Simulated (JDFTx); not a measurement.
# CdS (Hawleyite) (F-43m) in JDFTx: reference runs, part 2 of 2

JDFTx 1.7.0 (patched build). The steps go on from the part before.

**12. Single point, PBE**

Contents of CdS.in:

```
lattice \
    0.0000000000     5.5113862425     5.5113862425 \
    5.5113862425     0.0000000000     5.5113862425 \
    5.5113862425     5.5113862425     0.0000000000
coords-type Lattice
ion Cd     0.0000000000     0.0000000000     0.0000000000 1
ion S      0.7500000000     0.7500000000     0.7500000000 1

ion-species pseudo/Cd.upf
ion-species pseudo/S.upf
elec-cutoff 51 408
elec-ex-corr gga-PBE
kpoint-folding 8 8 8
elec-smearing Fermi 0.0018374661
elec-n-bands 19
electronic-SCF nIterations 100 energyDiffThreshold 1e-09
electronic-minimize nIterations 30 energyDiffThreshold 1e-7
converge-empty-states yes
forces-output-coords Cartesian

dump-name run.$VAR
dump End Ecomponents EigStats BandEigs Kpoints Forces Stress ElecDensity Dtot KEdensity
```

Potentials or basis: PseudoDojo-SR-PBE-0.5-standard with smoothed tails.

Started as:

```bash
$ jdftx -c 1 -i CdS.in -o CdS.out
```

What it wrote:

```text
*************** JDFTx 1.7.0 (patched build) ***************

Input parsed successfully to the following command list (including defaults):
[... the input with its defaults ...]

---------- Setting up symmetries ----------

Found 48 point-group symmetries of the bravais lattice
Found 24 space-group symmetries with basis
Applied RMS atom displacement 0 bohrs to make symmetries exact.

---------- Initializing the Grid ----------
R =
[            0      5.51139      5.51139  ]
[      5.51139            0      5.51139  ]
[      5.51139      5.51139            0  ]
unit cell volume = 334.821
G =
[  -0.570019   0.570019   0.570019  ]
[   0.570019  -0.570019   0.570019  ]
[   0.570019   0.570019  -0.570019  ]
Minimum fftbox size, Smin = [  72  72  72  ]
Chosen fftbox size, S = [  72  72  72  ]

---------- Initializing tighter grid for wavefunction operations ----------
R =
[            0      5.51139      5.51139  ]
[      5.51139            0      5.51139  ]
[      5.51139      5.51139            0  ]
unit cell volume = 334.821
G =
[... 115 lines left out ...]

# Stress tensor in Cartesian coordinates [Eh/a0^3]:
[ -9.71185e-05            0            0  ]
[            0 -9.71185e-05            0  ]
[            0            0 -9.71185e-05  ]

# Ionic positions in lattice coordinates:
ion Cd   0.000000000000000   0.000000000000000   0.000000000000000 1
ion S   0.750000000000000   0.750000000000000   0.750000000000000 1

# Forces in Cartesian coordinates:
force Cd  -0.000000000000000  -0.000000000000000  -0.000000000000000 1
force S   0.000000000000000  -0.000000000000000   0.000000000000000 1

# Energy components:
   Eewald =      -99.4062292450709464
       EH =       65.1748881147657784
     Eloc =     -195.9043570671320822
      Enl =        5.7451832973240835
      Exc =      -27.3904580634135080
 Exc_core =        8.1068139733015006
       KE =       65.3962489440800283
-------------------------------------
     Etot =     -178.2779100461451662
       TS =        0.0000000042936259
-------------------------------------
        F =     -178.2779100504388055

IonicMinimize: Iter:   0  F: -178.277910050438805  |grad|_K:  4.488e-36
IonicMinimize: Converged (|grad|_K<1.000000e-04).

#--- Lowdin population analysis ---
# oxidation-state Cd +1.271
# oxidation-state S -1.083

Dumping 'run.eigStats' ...
	eMin: -3.468219 at state 1 ( [ +0.000000 +0.000000 +0.125000 ] spin 0 )
	HOMO: +0.256489 at state 0 ( [ +0.000000 +0.000000 +0.000000 ] spin 0 )
	mu  : +0.278977
	LUMO: +0.298594 at state 0 ( [ +0.000000 +0.000000 +0.000000 ] spin 0 )
	eMax: +0.737681 at state 28 ( [ +0.250000 +0.500000 -0.250000 ] spin 0 )
	HOMO-LUMO gap: +0.042105
	Optical gap  : +0.042105 at state 0 ( [ +0.000000 +0.000000 +0.000000 ] spin 0 )
WARNING: the last solve of the electrons (or of bands or displaced states from it) ended unconverged.
Done!
[note: mu as printed may lie anywhere between the filled and the empty levels]
```

What came out:

```
Free energy            : -4851.1891 eV
Pressure               : 2.9 GPa
Band gap on the k mesh : 1.15 eV, direct
Loewdin charges        : Cd +1.27; S -1.08 e
```

Caveat: the atomic charges don't sum to the cell's charge; the empty levels aren't tightly converged.

**13. Single point, PBE (atoms moved at random, drawn with an rms of 0.05 Å)**

Changes to CdS.in since step 12:

```diff
@@ -5,4 +5,4 @@
 coords-type Lattice
-ion Cd     0.0000000000     0.0000000000     0.0000000000 1
-ion S      0.7500000000     0.7500000000     0.7500000000 1
+ion Cd    -0.0103480000     0.0223960000    -0.0034000000 1
+ion S      0.7487080000     0.7471110000     0.7497450000 1
 
@@ -21,2 +21,2 @@
 dump-name run.$VAR
-dump End Ecomponents EigStats BandEigs Kpoints Forces Stress ElecDensity Dtot KEdensity
+dump End Ecomponents EigStats BandEigs Kpoints Forces Stress
```

Started as:

```bash
$ jdftx -c 1 -i CdS.in -o CdS.out
```

The run converged. Its results:

* Free energy: -4851.1670 eV
* Pressure: 3.1 GPa
* Largest force: 0.534 eV/Å
* Band gap on the k mesh: 1.14 eV, direct
* Loewdin charges: Cd +1.27; S -1.08 e

Forces on the atoms (eV/Å):
```
Cd  -0.370  0.249 -0.294
S    0.369 -0.249  0.294
```

Stress tensor (GPa, compression positive):
```
 3.01 -1.24  1.02
-1.24  3.10 -1.59
 1.02 -1.59  3.07
```

Levels at points of the mesh, in eV from the valence-band top:
```
           k point  band 10  band 11  band 12  band 13  band 14  band 15  band 16  band 17
(0.00, 0.00, 0.00)    -7.27    -0.06     0.00     0.00     1.14     6.50     6.50     6.58
(0.00, 0.00, 0.50)    -6.88    -4.39    -0.87    -0.65     2.99     6.75     7.20     7.43
(0.00, 0.50, 0.00)    -6.92    -4.58    -0.86    -0.80     3.12     7.01     7.12     7.52
(0.00, 0.50, 0.50)    -6.82    -3.96    -1.89    -1.88     3.52     4.35     9.18    10.67
(0.50, 0.00, 0.00)    -6.88    -4.34    -0.85    -0.64     2.96     6.75     7.17     7.42
(0.50, 0.00, 0.50)    -6.82    -3.97    -1.89    -1.88     3.53     4.34     9.18    10.70
(0.50, 0.50, 0.00)    -6.82    -3.96    -1.89    -1.88     3.53     4.34     9.18    10.69
(0.50, 0.50, 0.50)    -6.87    -4.32    -0.83    -0.64     2.94     6.75     7.14     7.41
```

Caveat: the atomic charges don't sum to the cell's charge; the empty levels aren't tightly converged.

**14. Summary**

```csv
potentials or basis,cell,density cutoff over wavefunction cutoff,SCF threshold on the energy,local potential set to -Z/r beyond,gap on the mesh (eV),pressure (GPa),largest force (eV/Å)
PseudoDojo-SR-PBE-0.5-standard,as given,4,1e-08 Ha,-,1.15,-,-
PseudoDojo-SR-PBE-0.5-standard,"atoms moved at random, drawn with an rms of 0.05 Å",4,1e-08 Ha,-,1.14,-,0.53
PseudoDojo-SR-PBE-0.5-standard with smoothed tails,as given,8,1e-09 Ha,6 bohr,1.15,2.9,-
PseudoDojo-SR-PBE-0.5-standard with smoothed tails,"atoms moved at random, drawn with an rms of 0.05 Å",8,1e-09 Ha,6 bohr,1.14,3.1,0.53
```

Alike in all rows: task single point; level PBE; no spin polarisation; k mesh 8 × 8 × 8; cutoff (eV) 1388; smearing fermi-dirac 0.05 eV.

Caveats: the empty levels aren't tightly converged; the local potential of these files has a noisy tail that shifts the pressure, which isn't listed (some runs); forces may be off by hundredths of an eV/Å (some runs).

Absolute energies hang on the potentials; compare differences alone.
